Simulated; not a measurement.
All cells below were computed with PBEsol (plane-wave PAW, no spin polarisation, atoms fixed as given).

Problem. Which of them gave these results: no gap, pressure -1.5 GPa, largest force 0.00 eV/Å, largest positive Bader charge +1.39 e?
A.
YPb3 (420 eV, 7×7×7 mesh on the cell that ran, as a rule the primitive one, fermi-dirac 0.1 eV)
```
Y Pb
1.0
     4.85294    0.00000    0.00000
     0.00000    4.85294    0.00000
     0.00000    0.00000    4.85294
Y Pb
1 3
Direct
  0.00000 0.00000 0.00000
  0.00000 0.50000 0.50000
  0.50000 0.00000 0.50000
  0.50000 0.50000 0.00000
```
B.
CdF2 (420 eV, 8×8×8 mesh on the cell that ran, as a rule the primitive one, fermi-dirac 0.1 eV)
```
Cd F
1.0
     0.00000    2.72658    2.72658
     2.72658    0.00000    2.72658
     2.72658    2.72658    0.00000
Cd F
1 2
Cartesian
  0.0000 0.0000 0.0000
  1.3633 1.3633 1.3633
  4.0899 4.0899 4.0899
```
C.
BaLi2Mg2Si2 (420 eV, 3×3×5 mesh on the cell that ran, as a rule the primitive one, fermi-dirac 0.1 eV)
```
Ba Mg Li Si
1.0
     6.91560   -0.04716   -1.44206
    -0.24957    6.15729   -0.71353
    -0.01017    0.15351    4.10889
Ba Mg Li Si
1 2 2 2
Direct
  0.77750 0.77387 0.42591
  0.33928 0.37271 0.00834
  0.41963 0.90548 0.79079
  0.07831 0.17525 0.35594
  0.17570 0.76403 0.17068
  0.94870 0.41180 0.87620
  0.66562 0.26763 0.42568
```

Solution. A. The others gave CdF2: gap 2.81 eV, -3.8 GPa; BaLi2Mg2Si2: no gap, -0.6 GPa.

Origins: CdF2, a database entry at a rescaled volume; BaLi2Mg2Si2, a disordered cell; YPb3, a known structure type with other elements, at an estimated volume. Caveats for one or more cells: the k mesh is coarse if the cell is a metal.

Cost: 3 timed runs behind this (inputs of 3 to 7 atoms) took 7.9 to 18 s of wall time each, on 1 to 2 threads (processor not recorded). The program was a development build.
